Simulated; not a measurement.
O in place of S: one defect, several hosts

Each run holds one such defect in a supercell of its host and relaxes the ions at the host's lattice; DFT with the program (plane waves and PAW, scalar-relativistic, PBE). A charged cell has a uniform background.

| host | source of the cell | atoms in the cell | neighbours in the host (Å) | after relaxing (Å) | change (%) | gap on the mesh (eV) |
| --- | --- | --- | --- | --- | --- | --- |
| ZnS (P6_3mc, wurtzite) | MP | 32 | 4 Zn at 2.33 | ? | ? | ? |
| ZnS (P6_3mc) | COD | 32 | 4 Zn at 2.34 | 2.08–2.11 | -10.2 | 1.4 |
| ZnS (F-43m, zinc blende) | COD | 54 | 4 Zn at 2.34 | 2.09 | -10.8 | 1.7 |
| CdS (F-43m, zinc blende) | COD | 54 | 4 Cd at 2.53 | 2.26 | -10.4 | 0.9 |
| Na2S (Fm-3m, antifluorite) | COD | 24 | 8 Na at 2.83 | 2.67 | -5.7 | 2.1 |
| K2S (Fm-3m, antifluorite) | COD | 24 | 8 K at 3.20 | 3.03 | -5.2 | 1.7 |

(1) Estimate the withheld values for ZnS (P6_3mc, wurtzite).

Results:

(1) after relaxing (Å): 2.06–2.11; change (%): -10.2; gap on the mesh (eV): 1.5. The neighbours move inwards in every host. The change is -5.2 % in K2S (Fm-3m, antifluorite) at one end and -10.8 % in ZnS (F-43m, zinc blende) at the other. The rank correlation of the change with the host's own bond length is 0.64.

A straight line through the other 5 rows, relaxed distance = -0.518 + 1.114 × host's bond length (rms miss 0.02 Å), gives 2.08 Å for host's bond length = 2.33, outside the range of the rows; the run gives 2.10 Å, no farther from the line than the rows themselves.

The perfect cells hold 24 to 54 atoms, so the defects feel their images. The atoms started on their sites, so minima off the site may be missed. Runs in which the defect rebuilt its surroundings (a neighbour moved by more than 0.75 Å, or the shell split) are left out, so the table shows the tamer cases.

Time and hardware: 6 timed runs behind this (inputs of 24 to 54 atoms) took 59 s to 6.5 min of wall time each (median 3 min), on 1 to 4 threads of various AMD EPYC, Arm Neoverse and Intel Xeon processors. Launch command of the longest: `dft run input.yaml --threads 1 --pin off --max-ram 3072MiB --backend cpu --events-out ev --progress --plain --runs-dir out`. The machines were shared, so the times are rough. The program was a development build.
